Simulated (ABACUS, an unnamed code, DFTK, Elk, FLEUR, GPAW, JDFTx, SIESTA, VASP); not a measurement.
**One calculation of PbSe, 9 ways**

```
Pb Se
1.0
     0.00000    3.06065    3.06065
     3.06065    0.00000    3.06065
     3.06065    3.06065    0.00000
Pb Se
1 1
Direct
  0.00000 0.00000 0.00000
  0.50000 0.50000 0.50000
```

Alike in all runs: task equation of state; functional PBEsol; k mesh 8 × 8 × 8; occupations fermi-dirac, width 0.05 eV; no spin polarisation; no spin-orbit coupling.

```tsv
program and potentials	plane-wave cutoff (eV)	notes	equilibrium volume (Å³/atom)	bulk modulus (GPa)
Elk, all-electron APW+lo, large basis	-	-	28.41	53.0
JDFTx, PseudoDojo-SR-PBEsol-0.4.1-standard with smoothed tails	1170	-	28.40	53.1
ABACUS, PseudoDojo NC SR 0.4.1 PBEsol standard, plane waves	1184	-	28.40	53.1
DFTK, PseudoDojo SR PBEsol 0.4.1 standard (PBEsol)	1170	-	28.40	53.1
GPAW, PAW data sets generated for this functional	600	-	?	?
unnamed code, all-electron LAPW, scalar-relativistic	-	-	28.40	53.0
VASP, PBE PAW files Pb_d, Se, 520 eV	520	potentials made for PBE	28.42	53.0
FLEUR, all-electron, FLAPW	-	-	28.41	52.9
SIESTA, files PseudoDojo sr-pbesol-0.4.1-standard, DZP (energy shift 0.003 Ry; two zetas on semicore shells)	-	atomic basis	29.12	54.6
```

Q: Estimate from the other rows what the run with GPAW, PAW data sets generated for this functional gave.

A: Equilibrium volume 28.28 Å³/atom; bulk modulus 52.8 GPa. The other rows, which needn't bracket it: equilibrium volume 28.40 to 29.12; bulk modulus 52.9 to 54.6.

Run times: PBEsol equation of state in ABACUS, 60 s on 4 MPI ranks. The hosts were shared.
